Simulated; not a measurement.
## Ga2O3: work and stress of cleavage

Theory: DFT r2SCAN, scalar-relativistic, plane waves, PAW. Settings: plane waves to 500 eV, k-mesh 5×5×3 (Γ-centred), Gaussian smearing 0.05 eV. No spin polarisation. Energies are free energies at this smearing, counted from the undisturbed cell; pressure is positive in compression.

The starting cell (relaxed at this level; this form isn't the usual structure):

```xyz
20
Lattice="-4.9846 0.0000 0.0000 -2.4923 -4.3168 0.0000 -2.4923 -1.4389 8.9613" Properties=species:S:1:pos:R:3 pbc="T T T"
Ga   -4.7876   -2.7641    8.5496
Ga   -7.2799   -4.2030    4.0689
Ga   -4.7876   -2.7641    5.7160
Ga   -7.2799   -4.2030    1.2353
Ga   -2.2953   -1.3252    3.4756
Ga   -7.2799   -4.2030    7.9563
Ga   -2.2953   -1.3252    6.3093
Ga   -4.7876   -2.7641    1.8286
O    -5.7664   -4.2030    2.6521
O    -3.2741   -2.7641    7.1328
O    -3.0520   -2.8924    2.6521
O    -5.5443   -1.4534    7.1328
O    -5.5443   -1.1969    2.6521
O    -5.5443   -4.0748    7.1328
O    -6.3010   -2.7641    0.4118
O    -3.8087   -1.3252    4.8924
O    -4.0309   -4.0748    0.4118
O    -6.5232   -2.6359    4.8924
O    -4.0309   -1.4534    0.4118
O    -4.0309   -4.3313    4.8924
```

The cut lies on the cell's a–b face, a (0 0 1) plane (indices in the standard cell, whose axes needn't be the Cartesian ones shown) of area 21.52 Å², between layers 0.82 Å apart. Vector c is lengthened by d along the normal with the atoms' Cartesian places fixed: one unrelaxed cut a cell. The traction is positive where the two halves pull on each other.

| d (Å) | energy (J/m²) | traction (GPa) |
| --- | --- | --- |
| -0.30 | 1.20 | -84.5 |
| 0.00 | 0.00 | 0.0 |
| 0.25 | 0.63 | 46.9 |
| 0.50 | 2.16 | 72.2 |
| 1.00 | 5.96 | 69.5 |
| 1.50 | 8.42 | 28.7 |
| 2.00 | 9.25 | 10.0 |
| 3.00 | 9.80 | 2.9 |
| 4.50 | 10.03 | 0.8 |
| 6.00 | 10.11 | 0.4 |

Problem. What are the work of separation and the cleavage stress, and do they fit the universal binding curve?

Solution. The energy levels off near W ≈ 10.11 J/m² (the traction is down to 0.4 GPa), the energy of the two unrelaxed faces, 5.06 J/m² each on average. The largest sampled traction is 72.2 GPa at d = 0.50 Å, and a parabola through it and its two neighbours peaks at σ_max ≈ 79.8 GPa, d ≈ 0.73 Å. The curve E = W[1 − (1 + d/ℓ)exp(−d/ℓ)] peaks in traction at d = ℓ with σ_max = W/(eℓ); with 1 J/m² per Å = 10 GPa this W and σ_max give ℓ = 0.47 Å. A parabola through that curve at the same three d peaks at 0.55 Å, against 0.73 Å here, so the traction peaks further out than on that curve. The cut parts unlike faces (Ga and O); in an ionic crystal that makes them polar, and the energy then depends on the thickness of the slab. The opened faces are metallic here, and spin polarisation, left out, could lower W. Real crystals break at far lower stress, because cracks concentrate it, and on the plane of lowest W, which needn't be this one.

The cut is rigid; relaxing the faces lowers these energies and usually the stresses.

The gap closes along the scan, which can put kinks into the curve.

Cost: 10 runs of about 13 core-minutes in all, on AMD EPYC 9R45 (Zen 5) (shared hosts).